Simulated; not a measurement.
## What moves the field gradients of K2SO4?

Cell of run 1: a Materials Project structure (computed, not necessarily an observed phase), taken as it stands.

Space group Cmcm (No. 63); a = 5.8858, b = 9.8769, c = 7.8667 Å.

```
site  Wyckoff  site symmetry       x       y       z
  K1       4c            m2m  0.5000  0.1904  0.7500
  K2       4a          2/m..  0.0000  0.0000  0.0000
   S       4c            m2m  0.5000  0.1521  0.2500
  O7       8g            ..m  0.2948  0.0644  0.2500
  O8       8f            m..  0.5000  0.2381  0.4031
```

One atom of each set is listed; the run and its k-mesh use a cell of 14 atoms with edges of 5.75, 5.75, 7.87 Å.

All runs are DFT with the program (plane waves and PAW, scalar-relativistic unless spin–orbit coupling is named, Γ-centred meshes, Fermi–Dirac smearing where given) in this cell.

Run 1: PBE, gradients read without the response of the cores, atoms as given; 420 eV, 4×4×3 k-points, smearing 0.02 eV.
Run 2: r2SCAN, gradients read without the response of the cores, atoms as given; 500 eV, 4×4×3 k-points, smearing 0.02 eV.
Run 3: PBE, gradients read without the response of the cores, atoms as given; 350 eV, 4×4×3 k-points, smearing 0.02 eV; this cutoff lies below the one recommended for these PAW files.

```json
{"run": "1", "K1 V_zz (η)": "1.28 (0.44)", "K2 V_zz (η)": "-0.32 (0.76)", "S V_zz (η)": "-0.49 (0.90)", "O7 V_zz (η)": "13.18 (0.07)", "O8 V_zz (η)": "13.02 (0.02)"}
{"run": "2", "K1 V_zz (η)": "?", "K2 V_zz (η)": "?", "S V_zz (η)": "?", "O7 V_zz (η)": "?", "O8 V_zz (η)": "?"}
{"run": "3", "K1 V_zz (η)": "1.27 (0.43)", "K2 V_zz (η)": "-0.31 (0.75)", "S V_zz (η)": "-0.49 (0.90)", "O7 V_zz (η)": "13.00 (0.07)", "O8 V_zz (η)": "12.85 (0.02)"}
```

V_zz in 10²¹ V/m².

**Question.** Estimate the row of run 2.

**Answer.** K1: 1.41 (0.44); K2: -0.34 (0.78); S: -0.50 (0.95); O7: 13.66 (0.07); O8: 13.46 (0.03). It lies nearest to run 1, from whose tensors on these sites it differs by 0.49 at most (largest principal value of the difference, on O7). Taken one at a time, the functional (r2SCAN with its higher cutoff) moves the tensors on these sites by up to 0.49 (largest principal value of the change, on O7), the cutoff by 0.18 (O7).

In runs 1, 3 the atoms aren't at the calculated equilibrium (largest force 0.96, 0.95 eV/Å).

Time and hardware: 3 timed runs behind this (inputs of 14 atoms) took 7 to 16 s of wall time each, on one thread of AMD EPYC 9R14 (Zen 4). Launch command: `dft run input.yaml --threads 1 --pin off --max-ram 3072MiB --backend cpu --events-out ev --progress --plain --runs-dir out`. The hosts were shared, and the program was a development build.
